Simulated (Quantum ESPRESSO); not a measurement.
## TiAu under changes of volume

One of the cells (17.228 Å³/atom); the others are scaled copies at fixed shape and fractional positions:

```
Au Ti
1.0
     3.25400    0.00000    0.00000
     0.00000    3.25400    0.00000
     0.00000    0.00000    3.25400
Au Ti
1 1
Cartesian
  0.0000 0.0000 0.0000
  1.6270 1.6270 1.6270
```

Measurements of this composition are mostly on another form, of space group No. 51.

```yaml
Program: Quantum ESPRESSO 7.5
Functional: PBEsol
Potentials_or_basis: GBRV 1.5 PBEsol
Cutoff: 612 eV
Density_cutoff: 4898 eV
k_mesh: 8 × 8 × 8
Occupations: fermi-dirac, width 0.05 eV
Spin: no spin polarisation
```

```tsv
volume (Å³/atom)	energy over the lowest point (meV/atom)	pressure (GPa)
16.194	5.38	4.4
16.538	0.00	0.8
16.883	1.93	-2.4
17.228	10.33	-5.3
17.572	24.52	-7.8
17.917	?	?
18.261	67.62	-12.0
```

Q: What does the run at 17.917 Å³/atom give?

A: Energy over the lowest point 43.81 meV/atom; pressure -10.0 GPa.

Worked out: A Birch-Murnaghan fit of order 3 (a polynomial in V^(-2/3)) to the other rows has its minimum at 16.61 Å³/atom with B0 = V·E''(V) = 160 GPa and B' = 4.7. It gives 43.83 meV/atom at 17.917 Å³/atom, against the run's 43.81, and -dE/dV = -10.1 GPa, against -10.0.

Energies are extrapolated to zero smearing.

Cost: 7 timed runs behind this (PBEsol single point; inputs of 2 atoms) took 20 to 27 s of wall time each (median 24 s), on 2 MPI ranks of Arm Neoverse N1. Launch command: `OMP_NUM_THREADS=1 mpirun -n 2 pw.x -nk 2 -in pw.in > pw.out`. The hosts were shared with other jobs, which can slow a run.
